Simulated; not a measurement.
The system is CuPd.

```
Pd Cu
1.0
     1.35458    0.78207    4.21895
    -1.35458    0.78207    4.21895
     0.00000   -1.56413    4.21895
Pd Cu
1 1
Direct
  0.50000 0.50000 0.50000
  0.00000 0.00000 0.00000
```

The cell comes from a database or a generator and needn't be the stable form of this composition.

Base run:

- Program: an electronic-structure code
- Functional: LDA
- Potentials or basis: all-electron LAPW, scalar-relativistic
- Cutoff: 286 eV (chosen from the basis error)
- Basis error allowed: 0.001 eV/atom
- k mesh: 11 × 11 × 11
- Occupations: fermi-dirac, width 0.05 eV
- Spin: no spin polarisation

Its results: pressure -9.9 GPa.

Problem. The run is repeated on the same cell with these changes: functional from LDA to r2SCAN. What comes out?

Solution. Pressure -0.6 GPa.

Of two timed runs behind this (inputs of 2 atoms), the shorter took 44 s of wall time and the longer 67 s, on one thread of AMD EPYC 7R43 (Zen 3) or Intel Xeon at 2.7 GHz. The hosts were shared, so the times are rough. The program was a development build.
